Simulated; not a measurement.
SiNi3:

```
CELL_PARAMETERS angstrom
3.54200 0.00000 0.00000
0.00000 3.54200 0.00000
0.00000 0.00000 3.54200
ATOMIC_POSITIONS crystal
Ni 0.50000 0.50000 0.00000
Ni 0.50000 0.00000 0.50000
Ni 0.00000 0.50000 0.50000
Si 0.00000 0.00000 0.00000
```

Base run:

| Property | Result |
| --- | --- |
| Program | unnamed code |
| Functional | r2SCAN |
| Potentials or basis | all-electron LAPW, scalar-relativistic |
| Cutoff | 283 eV |
| Density cutoff | 1131 eV |
| Basis error allowed | 0.002 eV/atom |
| k mesh | 8 × 8 × 8 |
| Occupations | fermi-dirac, width 0.05 eV |
| Spin | collinear spin, ferromagnetic start |
| Starting moments | [1.0, 1.0, 1.0, 0.0] μB |

Its results: pressure -13.6 GPa; net moment 0.18 μB per cell.

Task: The run is repeated on the same cell with these changes: functional from r2SCAN to PBE. What comes out?

Result: Pressure -6.0 GPa; net moment 0.00 μB per cell.

Not every run made on this cell is shown here.

Wall times with 4 atoms in the input: PBE band structure, 16 s; r2SCAN band structure, 27 s. They ran on 4 threads of Intel Xeon Platinum 8488C (Sapphire Rapids). This isn't a like-for-like benchmark. The hosts were shared with other jobs. The program was a development build.
